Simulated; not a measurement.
MnNi3: the effect of functional

Crystal: MnNi3.

```xyz
4
Lattice="3.6635 0.0000 0.0000 0.0000 3.6635 0.0000 0.0000 0.0000 3.6635" Properties=species:S:1:pos:R:3 pbc="T T T"
Ni    1.8317    1.8317    0.0000
Ni    1.8317    0.0000    1.8317
Ni    0.0000    1.8317    1.8317
Mn    0.0000    0.0000    0.0000
```

The cell isn't the ideal one: volume scaled by 1.06.

Alike in all runs:

* Program: an electronic-structure code
* Task: single point
* Potentials or basis: all-electron LAPW, scalar-relativistic
* Cutoff: 261 eV (chosen from the basis error)
* Basis error allowed: 0.002 eV/atom
* k mesh: 7 × 7 × 7
* Occupations: fermi-dirac, width 0.05 eV
* Spin: collinear spin, ferromagnetic start
* Starting moments: [1.0, 1.0, 1.0, 4.0] μB

```tsv
functional	pressure (GPa)	moment (μB)
LDA	?	?
PBEsol	-20.0	5.00
r2SCAN	-14.0	5.82
```

Task: What does the run with functional LDA give?

Result: Pressure -26.7 GPa; moment 4.85 μB.

Time and hardware: 3 timed runs behind this (inputs of 4 atoms) needed 6.1 to 13 s of wall time each, on 4 threads of Intel Xeon 6975P-C (Granite Rapids). The hosts were shared, and the program was a development build.
